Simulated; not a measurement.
# TiB: how the settings move a single-point run

How sensitive is a single-point run of TiB to its settings? A reference run comes first, then one run with altered input.

Program: an electronic-structure code. Level of theory: reference: DFT, PBE, PAW with the program's default frozen-core files, scalar-relativistic. These are calculated values, not measurements.

1 further run of the same task is left out (it didn't finish). Runs told in other sessions of the task aren't counted.

## Step 1: The system as given

The structure is tetragonal, space group I-4m2 (No. 119). The conventional cell has a = 2.912 Å, b = 2.912 Å, c = 4.202 Å, α = 90.00°, β = 90.00°, γ = 90.00°. Ti (site symmetry -4m2) is surrounded by 4 B at 1.80 Å. Around B (site symmetry -4m2) lie 4 Ti at 1.80 Å.

Coordinates:

```
CELL_PARAMETERS angstrom
0.00000 2.05898 2.10100
2.05898 0.00000 2.10100
2.05898 2.05898 0.00000
ATOMIC_POSITIONS crystal
Ti 0.75000 0.75000 0.75000
B 0.00000 0.00000 0.00000
```

## Step 2: Baseline

Contents of input.yaml:

```yaml
crystal:
  lattice:
    - [0.0, 2.05898, 2.101]
    - [2.05898, 0.0, 2.101]
    - [2.05898, 2.05898, 0.0]
  atoms:
    - { symbol: Ti, position: [0.75, 0.75, 0.75] }
    - { symbol: B, position: [0.0, 0.0, 0.0] }
kpoints:
  mp_grid: { grid: [13, 13, 13] }
scf:
  occupations: { method: fermi_dirac, width: 0.05 }
hamiltonian:
  xc: pbe
  pseudopotentials: { kind: paw }
output:
  forces: true
  stress: true
  eigenvalues: true
  efg: { contact_densities: true }
```

Run with:

```
dft run input.yaml --threads 1 --pin off --max-ram 2048MiB --backend cpu --events-out ev --progress --plain --runs-dir out
```

The main lines of its log:

```text
[...]
Basis set: ecut = 420 eV, 331 PW (Γ), exchange–correlation on 40×40×40 points (8 copies of the dense FFT grid, shifted against one another)
[...]
k-points: 196 of 2197 (time reversal used)
[...]
SCF iter   1: F=—  HF=-2650.496252 eV  |F-HF|=—  |Δ(HF+E_count)|=         —  Δρ=9.61e-3  dr2=1.64e-2  ethr=1.77e-3  ⟨swp⟩=4.8  Hψ=11611  notcnv=0
preconditioner: auto → none  [metal: Δε(μ)=0.007 eV  Ē_g=8.249 eV  σ=0.050 eV  W_gap=0.04  n_scr=8 (ndim 8)  ℏωp=23.3 eV  f_vac=0.000  D(μ)=0.88/eV (n_scr^D=8)  sad-step TF]
SCF iter   2: F=—  HF=-2650.494530 eV  |F-HF|=—  |Δ(HF+E_count)|=   1.72e-3  Δρ=6.14e-3  dr2=6.75e-3  ethr=1.09e-4  ⟨swp⟩=1.0  Hψ=3920  notcnv=0
[...]
SCF iter   5: F=-2650.493288 eV  HF=-2650.493288 eV  |F-HF|=2.66e-9  |Δ(HF+E_count)|=   2.50e-7  Δρ=1.23e-5  dr2=1.38e-8  ethr=6.12e-9  ⟨swp⟩=2.4  Hψ=3530  notcnv=0  defer=1
SCF iter   6: F=-2650.493288 eV  HF=-2650.493288 eV  |F-HF|=4.32e-10  |Δ(HF+E_count)|=  5.64e-11  Δρ=3.46e-6  dr2=9.25e-10  ethr=9.19e-11  ⟨swp⟩=2.4  Hψ=8473  notcnv=0
[...]
SCF converged after 6 iterations
Free energy (F): -2650.493288 eV
[...]
E sigma→0 (E₀):  -2650.489700 eV
[...]
Fermi energy:    15.986241 eV
[...]
  P = ⅓ Tr σ = 138.5393 GPa (1385.393 kbar)
[...]
```

Run time: 5.1 s. Hardware: 1 thread of Arm Neoverse V2, shared host; peak memory 0.38 GiB.

## Step 3: Variant: mp_grid.grid [9, 9, 9], xc rpbe

Edit input.yaml of step 2 so:

```diff
@@ -9,3 +9,3 @@
 kpoints:
-  mp_grid: { grid: [13, 13, 13] }
+  mp_grid: { grid: [9, 9, 9] }
 scf:
@@ -13,3 +13,3 @@
 hamiltonian:
-  xc: pbe
+  xc: rpbe
   pseudopotentials: { kind: paw }
```

Run with:

```
dft run input.yaml --threads 1 --pin off --max-ram 2048MiB --backend cpu --events-out ev --progress --plain --runs-dir out
```

The program printed, cut to the lines that bear on the results:

```text
[...]
Pseudopotentials: kind: paw
Pseudopotential: Ti, paw, valence charge 12, recommended cutoff 420 eV (normal)
Pseudopotential: B, paw, valence charge 3, recommended cutoff 420 eV (normal)
Functional definition: RPBE
[...]
Crystal: 2 atoms, lattice volume = 17.814 Å³
Basis set: ecut = 420 eV, 331 PW (Γ), exchange–correlation on 40×40×40 points (8 copies of the dense FFT grid, shifted against one another)
Bands: 12, of which v1, the nominal top of the filled ones, is band 8 counted from 1 (7 counted from 0)
Symmetry: 8 space group operations
Space group: I-4m2 (ITA 119), of the structure as read, at distance tolerance 2.6e-5 Å
k-points: 75 of 729 (time reversal used)
[...]
SCF iter   1: F=—  HF=-2655.726955 eV  |F-HF|=—  |Δ(HF+E_count)|=         —  Δρ=1.11e-2  dr2=2.18e-2  ethr=1.77e-3  ⟨swp⟩=4.8  Hψ=4443  notcnv=0
[...]
SCF iter   6: F=-2655.723043 eV  HF=-2655.723043 eV  |F-HF|=4.77e-10  |Δ(HF+E_count)|=  3.51e-10  Δρ=5.12e-6  dr2=1.91e-9  ethr=2.82e-10  ⟨swp⟩=2.8  Hψ=3499  notcnv=0
[...]
SCF converged after 6 iterations
Free energy (F): -2655.723043 eV
[...]
E sigma→0 (E₀):  -2655.719461 eV
Entropy (-TS):   -0.007164 eV (-3.582 meV/atom)
Fermi energy:    16.183556 eV
[...]
--- Forces (eV/Å), atoms counted from 1 ---
  atom   1  Ti     0.00000000     0.00000000     0.00000000
  atom   2  B     -0.00000000    -0.00000000     0.00000000
[...]
--- Stress (GPa, compression-positive) ---
      141.732094       0.000000       0.000000
       -0.000000     141.732094       0.000000
        0.000000       0.000000     147.367398
  P = ⅓ Tr σ = 143.6105 GPa (1436.105 kbar)
--- PAW observables at the nuclei: V_zz in 10²¹ V/m², potentials from the cell's mean, atoms counted from 1 ---
  atom   1  Ti V_zz =    -0.588898   η = 0.0000   by run symmetry: allowed
            electrostatic potential = -2536.920757 V   contact ρ = 56833.389137 e/Å³
  atom   2  B  V_zz =    +0.047941   η = 0.0000   by run symmetry: allowed
            electrostatic potential = -335.909455 V   contact ρ = 493.532800 e/Å³
--- Band table (eV; the first three rows and the last of 75) ---
  k-point 0: bands = ["-38.6917", "-14.7508", "-14.7309", "-14.7309", "7.0925", "14.0190", "14.0994", "14.0994", "19.4049", "19.6575", "28.7561", "29.0432"]
[...]
```

Wall time 3 s (1 thread of Arm Neoverse V2, shared host); peak memory 0.32 GiB.

A change of functional puts the total energy on another scale; the pressure goes from 138.5 to 143.6 GPa. The k-point mesh changed too. Cost: 3 s against 5.1 s.

## Step 4: All runs together

```tsv
run	ending	energy change	pressure (GPa)	gap (eV)	force (eV/Å)	cycles	time
reference	converged	-	138.5	0.00	0.00	6	5.1 s
1: mp_grid.grid [9, 9, 9], xc rpbe	converged	not comparable	143.6	0.00	0.00	6	3 s
```

Residual by cycle in the longest SCF loop of each run; runs are numbered as in the table. The quantity is the density residual dr2, in eV.

```tsv
cycle	reference	run 1
1	0.0164	0.0218
2	0.00675	0.00889
3	1.7e-5	2.2e-5
4	9.2e-7	3.1e-6
5	1.4e-8	4.2e-8
6	9.3e-10	1.9e-9
```

After a change of functional the difference of the totals has no physical meaning; the pressure goes from 138.5 to 143.6 GPa. The k-point mesh changed too. Cost: 3 s against 5.1 s. The structure is not at rest: the sound run finds 139 GPa, so these are no properties of the relaxed crystal. The reference has no spin polarisation; with Ti present, a magnetic state may lie lower.
